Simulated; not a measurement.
Input and command of a calculation (plane waves; scalar-relativistic PAW potentials unless the input names others):

```yaml
crystal:
  lattice:
    - [3.1381818458, 0.0, 0.0]
    - [-1.5690909229, 2.7177452001, 0.0]
    - [0.0, 0.0, 7.5746360022]
  atoms:
    - { symbol: Al, position: [0.0, 0.0, 0.277951] }
    - { symbol: Al, position: [0.0, 0.0, 0.722049] }
    - { symbol: O, position: [0.3333333333, 0.6666666667, 0.199454] }
    - { symbol: O, position: [0.6666666667, 0.3333333333, 0.800546] }
    - { symbol: O, position: [0.0, 0.0, 0.5] }
basis:
  ecutwfc: 420
kpoints:
  mp_grid: { grid: [12, 12, 4] }
hamiltonian:
  xc: pbesol
scf:
  occupations: { method: fermi_dirac, width: 0.3 }
  n_extra_bands: 0
  max_iter: 100
output:
  forces: true
  eigenvalues: true
  stress: true
```

```bash
dft run input.yaml --threads 1 --pin off --max-ram 2560MiB --backend cpu --events-out ev --progress --plain --runs-dir out
```

Task: What is wrong with this input?

Result: The program refuses it, because of too few bands (scf.n_extra_bands: not typed → 0). Also changed, but not at fault: scf.occupations: {"method": "gaussian", "width": 0.05} → {"method": "fermi_dirac", "width": 0.3}. With the sound run's settings it is accepted.

Abridged log:
```
Error: inconsistent input (scf.n_extra_bands, scf.occupations.method): n_bands = 12 leaves no empty band above the 12 bands per channel that the deck's 24 electrons occupy, and the occupations search for the Fermi level (a smearing at a finite width, or tetrahedra): a level found among occupied bands alone can fill a metal as an insulator; raise scf.n_extra_bands until at least 13 bands are solved (omitted, it auto-derives to 18) (see scf.n_extra_bands in the input reference)
```